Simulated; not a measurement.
NiO2, 3 atoms in the cell. The typed cell holds 3 atoms: a = 2.826 Å, b = 2.785 Å, c = 4.584 Å, α = 89.37°, β = 89.30°, γ = 119.71°. The cell comes from a database or a generator and needn't be the stable form of this composition. The cell isn't the ideal one: cell strained at random at fixed volume.

* Program: an electronic-structure code
* Task: relaxation of the atoms
* Functional: RPBE
* Dispersion: D3(BJ)
* Potentials or basis: all-electron LAPW, relativistic spinors
* Basis error allowed: 0.002 eV/atom
* k mesh: 8 × 8 × 4
* Occupations: fermi-dirac, width 0.05 eV
* Spin: non-collinear spin, ferromagnetic start, spin-orbit coupling
* Starting moments: [[0.0, 0.0, 1.0], [0.0, 0.0, 0.0], [0.0, 0.0, 0.0]] μB
* Hubbard terms: Ni d U = 4.5 eV
* Start of the occupations: auto
* Double counting: fll
* Hubbard projectors: ortho-atomic

Potentials or basis: all-electron LAPW, relativistic spinors.

Command:

```bash
$ dft run input.yaml --threads 4 --pin off --max-ram 10240MiB --backend cpu --events-out ev --progress --plain --runs-dir out
```

Hardware: 4 threads of Intel(R) Xeon(R) 6975P-C (Granite Rapids), on a shared host.

How long does it take, and how much memory?

Wall time 5.2 min on 4 threads of Intel(R) Xeon(R) 6975P-C (Granite Rapids) (shared host), peak memory 1.4 GiB. Counts: scf iterations 37, plane waves 731, k points 132, bands 42, ion steps 4.
